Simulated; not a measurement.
The system is SnS.

```
CELL_PARAMETERS angstrom
0.00000 3.26514 3.26514
3.26514 0.00000 3.26514
3.26514 3.26514 0.00000
ATOMIC_POSITIONS crystal
Sn 0.00000 0.00000 0.00000
S 0.25000 0.25000 0.25000
```

Measurements of this composition are mostly on another form, of space group No. 62.

Base run:

| Property | Result |
| --- | --- |
| Program | unnamed code |
| Functional | HSE06 form with a typed share of exact exchange |
| Potentials or basis | built-in PAW |
| Cutoff | 420 eV (not typed: the program's choice for these potentials) |
| k mesh | 4 × 4 × 4 |
| Occupations | fermi-dirac, width 0.05 eV |
| Spin | no spin polarisation |

Its results: band gap on the k mesh 0.33 eV, indirect (least direct gap 0.92 eV); pressure -0.4 GPa.

The run is repeated on the same cell with these changes: share of exact exchange from 0.1 to 0.3. What comes out?

Band gap on the k mesh 0.66 eV, indirect (least direct gap 1.30 eV); pressure -0.8 GPa.

Caveats: spin-orbit coupling is left out, which moves the levels of the heavy elements; the PAW data sets come from PBE, with cores solved anew for the run's functional, which leaves a small shift of forces and pressure; the thresholds are loose for stress.

A k mesh can miss the band edges.

Of two timed runs behind this (inputs of 2 atoms), the shorter needed 15 s of wall time and the longer 18 s, on 2 threads of Intel Xeon Platinum 8259CL (Skylake/Cascade Lake). Launch command: `dft run input.yaml --threads 2 --pin off --max-ram 5632MiB --backend cpu --events-out ev --progress --plain --runs-dir out`. The hosts were shared, and the program was a development build.
